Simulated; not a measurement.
AlN: equation of state with exchange-only PBE

AlN:

```
Al N
1.0
     0.00000    2.18399    2.18399
     2.18399    0.00000    2.18399
     2.18399    2.18399    0.00000
Al N
1 1
Direct
  0.00000 0.00000 0.00000
  0.25000 0.25000 0.25000
```

Measurements of this composition are mostly on another form, of space group No. 186.

```json
{
  "Program": "unnamed code",
  "Task": "equation of state",
  "Functional": "exchange-only PBE",
  "Potentials or basis": "built-in PAW",
  "Cutoff": "420 eV",
  "Density cutoff": "1680 eV",
  "k mesh": "10 × 10 × 10",
  "Occupations": "fermi-dirac, width 0.05 eV",
  "Spin": "no spin polarisation"
}
```

```yaml
Equilibrium_volume: "11.48 Å³/atom (rough: see the caveat)"
Bulk_modulus: 162 GPa (rough)
```

Energy against volume, from the lowest point:
| volume (Å³/atom) | energy (meV/atom) |
| --- | --- |
| 9.792 | 153.05 |
| 10.001 | 111.48 |
| 10.209 | 77.06 |
| 10.417 | 49.31 |
| 10.626 | 27.53 |
| 10.834 | 11.24 |
| 11.042 | 0.00 |

All runs of the series together: 22 s on 2 threads of Intel(R) Xeon(R) Processor @ 2.50GHz (Skylake/Cascade Lake) (shared host).

Caveat: the potentials were made for another functional, which shifts forces and pressure; the minimum lies near or beyond the end of the volumes run.
